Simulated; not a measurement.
Cs$_{2}$PbCl$_{6}$ in the program, settings compared

The command:

```bash
dft run input.yaml --threads 1 --pin off --max-ram 2560MiB --backend cpu --events-out ev --progress --plain --runs-dir out
```

Input:

```yaml
crystal:
  lattice:
    - [0.0, 5.269874, 5.269874]
    - [5.269874, 0.0, 5.269874]
    - [5.269874, 5.269874, 0.0]
  atoms:
    - { symbol: Cs, position: [0.25, 0.25, 0.25] }
    - { symbol: Cs, position: [0.75, 0.75, 0.75] }
    - { symbol: Pb, position: [0.0, 0.0, 0.0] }
    - { symbol: Cl, position: [0.76, 0.24, 0.24] }
    - { symbol: Cl, position: [0.24, 0.76, 0.24] }
    - { symbol: Cl, position: [0.24, 0.76, 0.76] }
    - { symbol: Cl, position: [0.76, 0.24, 0.76] }
    - { symbol: Cl, position: [0.24, 0.24, 0.76] }
    - { symbol: Cl, position: [0.76, 0.76, 0.24] }
  symmetry: { tolerance: 0.0003 }
kpoints:
  mp_grid: { grid: [3, 3, 3], shift: [0, 0, 0] }
magnetization:
  spin_polarized: false
scf:
  occupations: { method: fermi_dirac }
hamiltonian:
  pseudopotentials: { kind: paw }
  xc: pbesol
basis:
  ecutwfc: 420
output:
  forces: true
  stress: true
  eigenvalues: true
```

Origin of the cell: a database entry, scaled a little.

The smearing width isn't typed, so it takes its default of 0.1 eV.

Output of this run (shortened):

```
Pseudopotentials: kind: paw
Pseudopotential: Cs, paw, valence charge 9, recommended cutoff 420 eV (normal), Cs.paw
Pseudopotential: Pb, paw, valence charge 14, recommended cutoff 420 eV (normal), Pb.paw
Pseudopotential: Cl, paw, valence charge 7, recommended cutoff 420 eV (normal), Cl.paw
Functional definition: PBEsol
  exchange = pbesol_x
  correlation = pbesol_c
Crystal: 9 atoms, lattice volume = 292.705 Å³
Basis set: ecut = 420 eV, 5769 PW (Γ), exchange–correlation on 100×100×100 points (8 copies of the dense FFT grid, shifted against one another)
Bands: 46, of which v1, the nominal top of the filled ones, is band 37 counted from 1 (36 counted from 0)
Symmetry: 48 space group operations
Space group: Fm-3m (ITA 225), of the structure as read, at distance tolerance 2.0e-3 Å
k-points: 4 of 27
[… 8 lines left out …]
Initial density: superposition of atomic densities (neutral atoms: chi_scale 0, normalization atom), corrected by the library's trained network
Functional: x = pbesol(κ = 0.804, μ = 0.123457), c = pbesol(β = 0.046)
SCF iter   1: F=—  HF=-29303.543695 eV  Δρ=3.47e-3  dr2=5.89e-2  defer=4
SCF iter   2: F=—  HF=-29303.528867 eV  Δρ=1.19e-3  dr2=4.66e-3  defer=3
SCF iter   3: F=—  HF=-29303.528264 eV  Δρ=4.11e-4  dr2=4.68e-4  defer=2
SCF iter   4: F=—  HF=-29303.528428 eV  Δρ=1.00e-4  dr2=3.65e-5  defer=2
SCF iter   5: F=—  HF=-29303.528363 eV  Δρ=1.84e-5  dr2=1.57e-6  defer=2
SCF iter   6: F=—  HF=-29303.528365 eV  Δρ=5.12e-6  dr2=1.25e-7  defer=2
SCF iter   7: F=-29303.528365 eV  HF=-29303.528365 eV  Δρ=1.47e-6  dr2=1.21e-8
SCF 1 converged in 7 iterations: F = -29303.528365 eV  dr2 = 1.21e-8
SCF converged after 7 iterations
Free energy (F): -29303.528365 eV
Harris-Foulkes:  -29303.528365 eV  (|F-HF|=1.53e-8)
Internal energy: -29303.528010 eV  (E = F + TS)
E sigma→0 (E₀):  -29303.528187 eV
Entropy (-TS):   -0.000355 eV (-0.039 meV/atom)
Fermi energy:    2.798166 eV
--- Per-component energies (eV) ---
  E_band       = -358.363513
  E_kinetic    = 1539.353425
  E_local      = -3926.509479  (includes V_loc(G=0)·N_el)
  E_nonlocal   = 592.333474
  E_hartree    = 1461.009466
  E_xc         = -1195.957726
  E_vxc        = -1108.154058  (∫ρ·V_xc dr)
  E_paw        = -24082.771691  (= ΣΔE_a)
  E_vpaw       = -377.405270  (= ΣTr[D̂ρ^β])
  E_aug_tail   = 0.000618  (compensation charges beyond the density's cutoff)
  E_ewald      = -3691.807125
  E_core_change = 0.821029  (= ΣΔE_core)
  E_smearing   = -0.000355  (= −TS)
  Σ components = -29303.528365   (vs F -29303.528365, Δ=0.00e0)
--- Forces (eV/Å), atoms counted from 1 ---
  atom   1  Cs     0.000000    -0.000000     0.000000
  atom   2  Cs    -0.000000    -0.000000     0.000000
[… 2 lines left out …]
  atom   5  Cl    -0.000000     0.124891    -0.000000
  atom   6  Cl    -0.124891    -0.000000    -0.000000
  atom   7  Cl     0.000000    -0.124891    -0.000000
  atom   8  Cl    -0.000000    -0.000000     0.124891
  atom   9  Cl    -0.000000     0.000000    -0.124891
  max |Σ_I F_I| component: 6.94e-17 eV/Å
--- Stress (GPa, compression-positive) ---
        0.030566       0.000000      -0.000000
       -0.000000       0.030566      -0.000000
        0.000000      -0.000000       0.030566
  P = ⅓ Tr σ = 0.0306 GPa (0.306 kbar)
```

The same input was run again with these changes:

1. `scf.lower_state_search` default → "off"; `accuracy` default → medium
2. `total_charge` default → -1; `scf.mixing.preconditioner` default → none; `scf.lower_state_search` default → "off"
3. `basis.ecutwfc` 420 → "22.0 Ry"; typed moments: none
4. `basis.ecutrho_ratio` default → 9

```json
{"run": "base", "end": "converged", "SCF iterations": "7", "P (GPa)": "0.03", "max force component (eV/Å)": "0.125", "moment (μB)": "–", "ΔE(σ→0) (meV/atom)": "0"}
{"run": "1", "end": "converged", "SCF iterations": "7", "P (GPa)": "0.03", "max force component (eV/Å)": "0.125", "moment (μB)": "–", "ΔE(σ→0) (meV/atom)": "0.00"}
{"run": "2", "end": "converged", "SCF iterations": "7", "P (GPa)": "–", "max force component (eV/Å)": "1.351", "moment (μB)": "–", "ΔE(σ→0) (meV/atom)": "–"}
{"run": "3", "end": "converged", "SCF iterations": "7", "P (GPa)": "0.06", "max force component (eV/Å)": "0.135", "moment (μB)": "–", "ΔE(σ→0) (meV/atom)": "13.56"}
{"run": "4", "end": "converged", "SCF iterations": "7", "P (GPa)": "0.03", "max force component (eV/Å)": "0.125", "moment (μB)": "–", "ΔE(σ→0) (meV/atom)": "0.00"}
```

Energies are compared only where functional, datasets, charge and starting cell are the same.

Not properties of the system: run 3 (too coarse or loose: `basis.ecutwfc` = "22.0 Ry").

Caveats of the base run: no spin-orbit coupling, though heavy elements are present.

Run 2: charged cell with a uniform background, whose pressure depends on convention; no moments, though an odd count or open d shells may carry them; the k mesh is coarse if the cell is a metal.
Run 3: the cutoff lies below the datasets' advice.

Time of the base run: 4.2 s on 1 thread of Intel(R) Xeon(R) Platinum 8488C (Sapphire Rapids), on a shared host, peak memory 0.57 GiB, from the program's own first density.
